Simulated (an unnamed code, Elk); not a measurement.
# YP: computed DOS

Space group Fm-3m (No. 225). a = 5.662 Å, b = 5.662 Å, c = 5.662 Å, α = 90.00°, β = 90.00°, γ = 90.00°
```
atom  site  symmetry       x       y       z
   Y    4b      m-3m  0.5000  0.0000  0.0000
   P    4a      m-3m  0.0000  0.0000  0.0000
```

The runs use the primitive cell with vectors (0.000, 2.831, 2.831), (2.831, 0.000, 2.831), (2.831, 2.831, 0.000) Å, to which the k mesh refers.

The cell is COD entry 1537922, as deposited and not checked against the literature; nothing was relaxed.

Level of theory: DFT, PBE, all-electron APW+lo, Dirac cores, scalar-relativistic bands in Elk 11.2.3 with local patches.

Settings: a Γ-centred 10×10×10 k mesh, Fermi–Dirac smearing of 0.0544 eV, R·Kmax = 8 on the mean sphere radius, lmax = 10, no spin polarisation; Elk's stock basis has no local orbital for empty d or f shells, so empty levels can lie too high; the unnamed code's LAPW agrees with Elk's plain run of this crystal in finding no gap (where the two part, Elk's levels and gaps are left out).

States per eV and cell, averaged over 0.6 eV, from -9.6 to 5.9 eV, with energies (bin centres) from the Fermi level; empty bins are left out. The partial columns, the largest 5 alone, are parts inside the muffin-tin spheres by angular momentum, or the part between the spheres (interstitial), summed over atoms of an element.

```csv
E (eV),total,interstitial,Y d,P p,P s,P d
-9.4,1.65,0.53,0.04,0.00,1.02,0.00
-8.8,1.48,0.45,0.03,0.00,0.94,0.00
-4.2,0.13,0.08,0.01,0.04,0.00,0.00
-3.6,0.92,0.51,0.06,0.27,0.01,0.00
-3.0,1.63,0.87,0.11,0.51,0.02,0.00
-2.4,1.24,0.63,0.11,0.41,0.01,0.00
-1.9,3.47,1.58,0.51,1.26,0.01,0.01
-1.3,2.13,0.94,0.29,0.82,0.00,0.01
-0.7,0.73,0.31,0.08,0.30,0.00,0.00
-0.1,0.17,0.07,0.03,0.06,0.00,0.00
0.5,0.22,0.11,0.07,0.03,0.00,0.01
1.0,0.45,0.22,0.15,0.05,0.00,0.02
1.6,0.77,0.37,0.30,0.06,0.00,0.03
2.2,1.11,0.50,0.46,0.09,0.01,0.04
2.8,1.43,0.60,0.65,0.09,0.02,0.05
3.3,1.75,0.64,0.89,0.09,0.02,0.07
3.9,2.78,0.90,1.56,0.13,0.03,0.09
4.5,3.10,0.91,1.80,0.16,0.03,0.08
5.1,2.49,0.74,1.36,0.15,0.06,0.07
5.7,1.90,0.70,0.76,0.13,0.11,0.08
```

Wall-clock times with 2 atoms in the input: unnamed code, 12 s on one thread (processor not recorded). The unnamed code was a development build.
